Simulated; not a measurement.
# Ac (Fm-3m): a series of runs

One crystal, Ac, is run at these levels: PBE, PBE+U; tasks: single point, atomic charges.

All numbers are computed with an electronic-structure code; they aren't measurements. Logs are shortened: lines on timing, memory, paths and dates and some standing lists are left out, and cuts for length are marked.

## 1. Starting point

The structure is cubic, space group Fm-3m (No. 225). Conventional cell: a = 5.311 Å, b = 5.311 Å, c = 5.311 Å, α = 90.00°, β = 90.00°, γ = 90.00°. Around Ac (site symmetry m-3m) lie 12 Ac at 3.76 Å.

## 2. Single point, PBE

Input file input.yaml:

```yaml
crystal:
  lattice:
    - [0.0, 2.6555, 2.6555]
    - [2.6555, 0.0, 2.6555]
    - [2.6555, 2.6555, 0.0]
  atoms:
    - { symbol: Ac, position: [0.0, 0.0, 0.0] }
kpoints:
  mp_grid: { grid: [6, 6, 6] }
scf:
  occupations: { method: fermi_dirac, width: 0.04 }
hamiltonian:
  xc: pbe
  pseudopotentials: { kind: all_electron, lapw: { basis_error: 0.003 } }
output:
  forces: true
  stress: true
  eigenvalues: true
```

Potentials or basis: all-electron LAPW, scalar-relativistic.

On the command line:

```console
$ dft run input.yaml --threads 2 --pin off --max-ram 5120MiB --backend cpu --events-out ev --progress --plain --runs-dir out
```

Log:

```text
Warning: RAYON_NUM_THREADS=2 ignored (pool sized by the plan → 2); use --threads N
LAPW: plane waves up to 5.170 Å⁻¹, error target 3.0e-3 eV per atom; small_component_spin mean_spin; Ac in spheres of 1.878 Å, 27 of its electrons in bands, Dirac shells [] (how accurate: hamiltonian.pseudopotentials.lapw.basis_error, Limitations)
Engine: dft, x86_64-unknown-linux-gnu
Pseudopotentials: kind: all_electron
Pseudopotential: Ac, LAPW, valence charge 27, lapw/all_electron/scalar/gaussian/Ac, Koelling and Harmon's equation, gaussian nucleus
Functional definition: PBE
  parameter kappa = 0.804
  parameter beta = 0.06672455060314922
  exchange = pbe_x(kappa = kappa, mu = beta*pi^2/3)
  correlation = pbe_c(beta = beta)
Crystal: 1 atoms, lattice volume = 37.451 Å³
Basis set: ecut = 101.84375005529759 eV, 89 PW (Γ), exchange–correlation at level 2
Bands: 18, of which v1, the nominal top of the filled ones, is band 14 counted from 1 (13 counted from 0)
Symmetry: 48 space group operations
Space group: Fm-3m (ITA 225), of the structure as read, at distance tolerance 3.3e-5 Å
k-points: 16 of 216
Non-local potential: Ac, projectors of the file, none
Initial density: superposition of atomic densities (chi_scale 0.1, normalization cell)
Initial wavefunctions: plane waves of lowest kinetic energy (no species holds an atomic orbital)
Functional: x = pbe(κ = 0.804, μ = 0.2195149727645171), c = pbe(β = 0.06672455060314922)
iter 1 solved again at ethr=4.54e-5 eV; its pass at ethr=1.00e-1 eV (dr2=1.23e-2 eV) is discarded
SCF iter   1: F=—  HF=-699101.280209 eV  |F-HF|=—  |Δ(HF+E_count)|=         —  Δρ=5.76e-3  dr2=1.24e-2  ethr=4.54e-5  ⟨swp⟩=3.5  Hψ=2023  notcnv=0
preconditioner: auto → none  [insulator: Δε(μ)=0.162 eV  Ē_g=13.072 eV  σ=0.040 eV  W_gap=0.61  n_scr=14 (ndim 8)  ℏωp=18.2 eV  f_vac=0.000  D(μ)=1.46/eV (n_scr^D=14)  ε∞_Penn≈2.9]
SCF iter   2: F=—  HF=-699101.253835 eV  |F-HF|=—  |Δ(HF+E_count)|=   2.64e-2  Δρ=2.59e-3  dr2=2.59e-3  ethr=4.54e-5  ⟨swp⟩=2.1  Hψ=975  notcnv=0
iter 3 solved again at ethr=7.59e-7 eV; its pass at ethr=9.59e-6 eV (dr2=2.05e-4 eV) is discarded
SCF iter   3: F=—  HF=-699101.252834 eV  |F-HF|=—  |Δ(HF+E_count)|=   1.00e-3  Δρ=7.49e-4  dr2=2.04e-4  ethr=7.59e-7  ⟨swp⟩=2.0  Hψ=1494  notcnv=0
SCF iter   4: F=—  HF=-699101.252875 eV  |F-HF|=—  |Δ(HF+E_count)|=   4.13e-5  Δρ=1.45e-4  dr2=6.69e-6  ethr=7.57e-7  ⟨swp⟩=2.6  Hψ=931  notcnv=0
SCF iter   5: F=—  HF=-699101.252882 eV  |F-HF|=—  |Δ(HF+E_count)|=   6.13e-6  Δρ=2.52e-5  dr2=2.45e-7  ethr=2.48e-8  ⟨swp⟩=2.9  Hψ=941  notcnv=0
SCF iter   6: F=-699101.252882 eV  HF=-699101.252882 eV  |F-HF|=3.49e-10  |Δ(HF+E_count)|=   1.98e-7  Δρ=4.24e-7  dr2=9.77e-11  ethr=9.08e-10  ⟨swp⟩=3.0  Hψ=948  notcnv=0
SCF 1 converged in 6 iterations: F = -699101.252882 eV  dr2 = 9.77e-11
SCF converged after 6 iterations
Free energy (F): -699101.252882 eV
Harris-Foulkes:  -699101.252882 eV  (|F-HF|=3.49e-10)
Internal energy: -699101.245449 eV  (E = F + TS)
E sigma→0 (E₀):  -699101.249166 eV
Entropy (-TS):   -0.007432 eV (-7.432 meV/atom)
Fermi energy:    17.904330 eV
--- Per-component energies (eV) ---
  E_band       = -1438.942487
  E_kinetic    = 830823.955338
  E_xc         = -12197.123026
  E_electrostatic = -1517728.077761  (all electrons and nuclei)
  E_smearing   = -0.007432  (= −TS)
  E_closure    = 0.000000  (closes the sum)
  E_atoms      = -699097.348369  (free atoms, spherical and without spin; not in F)
  Σ components = -699101.252882   (vs F -699101.252882, Δ=0.00e0)
  Basis errors (estimates in eV, not in F): energy 5.9e-4 per atom: plane waves 5.6e-4 (2.9e-4 summed), levels above the bands 9.3e-40, relativity 2.0e-7, radial functions 2.8e-5, core shells 2.2e-7; eigenvalues (radial functions only) 3.6e-6; not estimated: angular momenta, meshes, grids; target (lapw.basis_error) 3.0e-3; muffin-tin radii Ac 1.878 Å
--- Forces (eV/Å), atoms counted from 1 ---
  atom   1  Ac     0.00000000    -0.00000000     0.00000000
  max |Σ_I F_I| component: 1.07e-31 eV/Å
--- Stress (GPa, compression-positive) ---
        7.084984       0.000000      -0.000000
        0.000000       7.084984      -0.000000
       -0.000000      -0.000000       7.084984
  P = ⅓ Tr σ = 7.0850 GPa (70.850 kbar)
--- Band table (eV; the first three rows and the last of 16) ---
  k-point 0: bands = ["-151.3168", "-151.3168", "-151.3168", "-56.5047", "-56.5047", "-56.4972", "-56.4972", "-56.4972", "-17.2637", "3.9172", "3.9172", "3.9172", "13.7316", "19.7053", "19.7053", "19.7053", "20.4326", "22.1346"]
  k-point 1: bands = ["-151.3168", "-151.3168", "-151.3168", "-56.5047", "-56.5047", "-56.4972", "-56.4971", "-56.4971", "-17.2151", "3.2700", "3.8448", "3.8448", "14.7210", "18.6548", "19.9275", "19.9275", "21.4295", "21.4461"]
  k-point 2: bands = ["-151.3168", "-151.3168", "-151.3168", "-56.5047", "-56.5047", "-56.4970", "-56.4968", "-56.4968", "-17.1156", "2.2093", "3.7047", "3.7047", "15.6629", "19.5201", "19.6638", "19.6638", "20.8040", "21.8724"]
  k-point 15: bands = ["-151.3168", "-151.3168", "-151.3168", "-56.5048", "-56.5043", "-56.4972", "-56.4965", "-56.4961", "-16.9988", "2.1769", "2.7840", "3.0812", "16.5016", "17.4385", "20.1759", "20.5595", "22.5959", "22.6879"]
```

Run time: 0.86 s. Hardware: 2 threads of Intel Xeon Platinum 8488C (Sapphire Rapids), shared host; peak memory 0.26 GiB.

What came out:

* Free energy: -699101.2529 eV
* Pressure: 7.1 GPa
* Band gap on the k mesh: none (metal or under the smearing width)

Levels at points of the mesh, in eV from the Fermi level:
```csv
k point,band 10,band 11,band 12,band 13,band 14,band 15,band 16,band 17
"(0.00, 0.00, 0.00)",-13.99,-13.99,-13.99,-4.17,1.80,1.80,1.80,2.53
"(0.00, 0.00, -0.50)",-16.15,-14.27,-14.27,-2.26,1.50,1.50,2.33,3.60
"(0.00, -0.50, -0.50)",-16.00,-14.77,-14.77,-2.43,-1.62,4.09,4.54,4.54
```

Caveat: the k mesh is thin for a metal, which can move the energy by tens of meV per atom; spin-orbit coupling is left out, which moves the levels of the heavy elements.

## 3. Atomic charges, PBE+U

Input file input.yaml:

```yaml
crystal:
  lattice: { a: 5.311, b: 5.311, c: 5.311, alpha: 90.0, beta: 90.0, gamma: 90.0 }
  space_group: 225
  setting: { hermann_mauguin: Fm-3m }
  reduce_to_primitive: true
  atoms:
    - { symbol: Ac, position: [0.0, 0.0, 0.0] }
kpoints:
  mp_grid: { grid: [9, 9, 9] }
scf:
  occupations: { method: fermi_dirac, width: 0.05 }
hamiltonian:
  xc: pbe
  pseudopotentials:
    kind: all_electron
    lapw: { basis_error: 0.0005, muffin_tin_radii: { Ac: 1.314 } }
  hubbard:
    sites: [{ species: Ac, l: f, u_eff: 6 }]
    double_counting: fll
    projectors: ortho-atomic
output:
  forces: true
  stress: true
  eigenvalues: true
  populations: true
```

Potentials or basis: all-electron LAPW, scalar-relativistic.

On the command line:

```console
$ dft run input.yaml --threads 2 --pin off --max-ram 5120MiB --backend cpu --events-out ev --progress --plain --runs-dir out
```

Log:

```text
Warning: RAYON_NUM_THREADS=2 ignored (pool sized by the plan → 2); use --threads N
crystal.space_group: 225 is read as Fm-3m: the typed cell holds Ac4 (Ac 4a). Least distances (Å): Ac–Ac 3.755
Ac: projections on atomic orbitals take those of the free atom 1s2 2s2 2p6 3s2 3p6 3d10 4s2 4p6 4d10 4f14 5s2 5p6 5d10 5f0 6s2 6p6 6d1 7s2, of charge +0.00 (hamiltonian.pseudopotentials.projection_atoms)
LAPW: plane waves up to 9.163 Å⁻¹, error target 5.0e-4 eV per atom; small_component_spin mean_spin; Ac in spheres of 1.314 Å, 43 of its electrons in bands, Dirac shells [] (how accurate: hamiltonian.pseudopotentials.lapw.basis_error, Limitations)
[... 2 set-up lines as earlier in the session ...]
[... 53 lines left out ...]
       -0.000000       0.000000      12.077017
  P = ⅓ Tr σ = 12.0770 GPa (120.770 kbar)
--- Band table (eV; the first three rows and the last of 35) ---
  k-point 0: bands = ["-277.0418", "-277.0418", "-277.0418", "-277.0412", "-277.0412", "-277.0412", "-277.0403", "-238.5382", "-151.2977", "-151.2977", "-151.2977", "-56.4837", "-56.4837", "-56.4809", "-56.4809", "-56.4809", "-17.2506", "3.9332", "3.9332", "3.9332", "13.7338", "19.7030", "19.7030", "19.7030", "22.8566", "22.8566"]
  k-point 1: bands = ["-277.0418", "-277.0418", "-277.0418", "-277.0412", "-277.0412", "-277.0412", "-277.0403", "-238.5382", "-151.2977", "-151.2977", "-151.2976", "-56.4836", "-56.4836", "-56.4808", "-56.4808", "-56.4808", "-17.2274", "3.6174", "3.8978", "3.8978", "14.2254", "19.3284", "19.8982", "19.8982", "22.4392", "22.4392"]
  k-point 2: bands = ["-277.0418", "-277.0418", "-277.0418", "-277.0412", "-277.0412", "-277.0412", "-277.0403", "-238.5373", "-151.2977", "-151.2977", "-151.2974", "-56.4835", "-56.4835", "-56.4806", "-56.4805", "-56.4805", "-17.1587", "2.9301", "3.8143", "3.8143", "15.2164", "19.1003", "20.0847", "20.0847", "22.2693", "22.2693"]
  k-point 34: bands = ["-277.0418", "-277.0418", "-277.0418", "-277.0412", "-277.0412", "-277.0412", "-277.0403", "-238.5286", "-151.2976", "-151.2971", "-151.2971", "-56.4835", "-56.4831", "-56.4804", "-56.4802", "-56.4798", "-16.9035", "2.3818", "2.6504", "3.1565", "17.2395", "18.4207", "19.1139", "21.2145", "24.8396", "25.1147"]
Occupation matrices written to <dir>
--- Löwdin populations: 1 site ---
  site symbol       q [e]
     0     Ac     88.9955
  spilling = 0.000051 (of n_electrons = 89.000000)
```

It took 4.9 s on 2 threads of Intel Xeon Platinum 8488C (Sapphire Rapids), shared host; peak memory 0.35 GiB.

What came out:

* Free energy: -699100.5433 eV
* Pressure: 12.1 GPa
* Band gap on the k mesh: none (metal or under the smearing width)

Caveat: spin-orbit coupling is left out, which moves the levels of the heavy elements; U without spin polarisation on a metal has little footing; the U is typed as a test and isn't derived for this compound.
